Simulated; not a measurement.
(CH3)2Te on the (111) surface of CaF$_{2}$, space group Fm-3m (No. 225) (top face towards +c; held atoms: 1, 2, 3, 4, 5, 6, 7, 8, 9, 10, 11, 12, 13, 14, 15, 16), one molecule per 51.8 Å². Starting structure (flat, lowest atom H over a top F site; the molecule's atoms stand last):

```xyz
45
Lattice="7.7348 0.0000 0.0000 -3.8674 6.6985 0.0000 0.0000 0.0000 27.7062" Properties=species:S:1:pos:R:3 pbc="T T T"
F     1.9337    3.3493    8.0000
F     3.8674    0.0000    8.0000
F    -1.9337    3.3493    8.0000
F     0.0000    0.0000    8.0000
Ca    1.9337    1.1164    8.7894
Ca    0.0000    4.4657    8.7894
Ca    5.8011    1.1164    8.7894
Ca    3.8674    4.4657    8.7894
F     3.8674    2.2328    9.5789
F     1.9337    5.5821    9.5789
F     0.0000    2.2328    9.5789
F    -1.9337    5.5821    9.5789
F     3.8674    4.4657   11.1577
F     5.8011    1.1164   11.1577
F     0.0000    4.4657   11.1577
F     1.9337    1.1164   11.1577
Ca    3.8674    2.2328   11.9488
Ca    1.9337    5.5821   11.9488
Ca    0.0000    2.2328   11.9488
Ca   -1.9337    5.5821   11.9488
F    -1.9337    3.3493   12.7481
F     0.0000    0.0000   12.7481
F     1.9337    3.3493   12.7481
F     3.8674    0.0000   12.7481
F    -1.9337    5.5821   14.3100
F     0.0000    2.2328   14.3100
F     1.9337    5.5821   14.3100
F     3.8674    2.2328   14.3100
Ca   -1.9337    3.3493   15.1095
Ca    0.0000    0.0000   15.1095
Ca    1.9337    3.3493   15.1095
Ca    3.8674    0.0000   15.1095
F     0.0000    4.4657   15.9291
F     1.9337    1.1164   15.9291
F     3.8674    4.4657   15.9291
F     5.8011    1.1164   15.9291
C     8.6643    2.0469   19.0851
Te    8.1030   -0.0212   19.0851
C     6.0289    0.5179   19.0851
H     8.2578    2.5418   19.9910
H     9.7706    2.1285   19.0850
H     8.2578    2.5418   18.1791
H     5.8011    1.1164   19.9910
H     5.4089   -0.4019   19.0851
H     5.8011    1.1164   18.1791
```

The calculation used DFT PBE+D3(BJ), scalar-relativistic, plane waves, PAW. Settings: cutoff 420 eV, Γ-centred mesh 3×3×1 on the computed 45-atom cell, Gaussian smearing of 0.05 eV; no spin polarisation. A dipole correction removes the field between periodic images along c.

E_ads is per molecule, from the clean relaxed slab and the free relaxed molecule; negative means bound; no zero-point or thermal terms, forces under 0.04 eV/Å, and the free molecule is spin-polarised where open-shell. Heights count from the highest slab atom.

Task: How strongly does it adsorb?

Result: -0.61 eV.

Task: Does the molecule survive, and how close does it come to the surface?

Result: It stays whole. Its lowest atom lies 2.05 Å over the highest slab atom; shortest contacts H–F 2.43 Å, Te–Ca 3.37 Å.

Task: How does the dipole along +c change?

Result: The dipole changes by +0.128 e·Å a cell.

Each end is the local minimum that its start leads to.

Wall times, where recorded: PBE+D3(BJ) cell relaxation (3 atoms), 1.7 s; PBE+D3(BJ) single point (3 runs, 9 to 45 atoms), 3.6 to 31 s each; PBE+D3(BJ) relaxation (4 runs, 9 to 45 atoms), 24 s to 29 min each. They ran on 4 threads of Arm Neoverse V2 or Intel Xeon 6975P-C (Granite Rapids). Launch command of the longest: `dft run input.yaml --threads 4 --pin off --max-ram 10240MiB --backend cpu --events-out ev --progress --plain --runs-dir out`. This isn't a like-for-like benchmark. The hosts were shared, so the times are rough. The program was a development build.
